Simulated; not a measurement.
**How far is PAW off for ThCo?**

```xyz
4
Lattice="1.8700 -5.4400 0.0000 1.8700 5.4400 0.0000 0.0000 0.0000 4.1600" Properties=species:S:1:pos:R:3 pbc="T T T"
Th    1.8700   -3.9603    1.0400
Th    1.8700    3.9603    3.1200
Co    1.8700   -0.9139    1.0400
Co    1.8700    0.9139    3.1200
```

Atom numbers follow the list: Th1, Th2, Co3, Co4.

Conventional cell: a = 3.740 Å, b = 10.880 Å, c = 4.160 Å, α = 90.00°, β = 90.00°, γ = 90.00°. Th (atom 1) is surrounded by 7 Co at 2.85 to 3.05 Å. Co (atom 3) is surrounded by 2 Co at 2.77 Å and 7 Th at 2.85 to 3.05 Å.

The cell is COD entry 2310287, as deposited and not checked against the literature; nothing was relaxed.

Spin–orbit coupling is left out, though it moves levels of the heavy atoms by tenths of an eV or more.

Methods: DFT, PBE, PAW with the program's default frozen-core files, scalar-relativistic; DFT, PBE, all-electron LAPW, scalar-relativistic.

For PAW: a Γ-centred 9×9×8 k mesh, Fermi–Dirac smearing of 0.05 eV, cutoff 420 eV, spin-polarised from start moments Co3 2, Co4 2 μB (the moments died away, and the run ended non-magnetic). LAPW targets a basis error of 0.5 meV/atom. The runs share mesh, smearing and spin set-up. Plane-wave (PAW) pressures include the program's estimate of the Pulay term.

Stress and pressure are positive in compression.

Levels count from the Fermi level.

```
                       quantity     PAW    LAPW
                 pressure (GPa)   -2.23   -2.22
                stress xx (GPa)   -2.28   -2.27
                stress yy (GPa)   -1.44   -1.43
                stress zz (GPa)   -2.96   -2.95
         force on Th1, y (eV/Å)  -0.268  -0.270
         force on Co3, y (eV/Å)  -0.357  -0.356
highest filled level at A0 (eV)  -0.894  -0.894
  lowest empty level at A0 (eV)   0.232   0.232
 highest filled level at Y (eV)  -0.011  -0.012
   lowest empty level at Y (eV)   0.514   0.514
highest filled level at E0 (eV)  -0.894  -0.894
  lowest empty level at E0 (eV)   0.232   0.232
```

Timing: of two timed runs behind this (inputs of 4 atoms), the shorter took 2.1 min of wall time and the longer 11 min, on one thread (processor not recorded). The program was a development build.
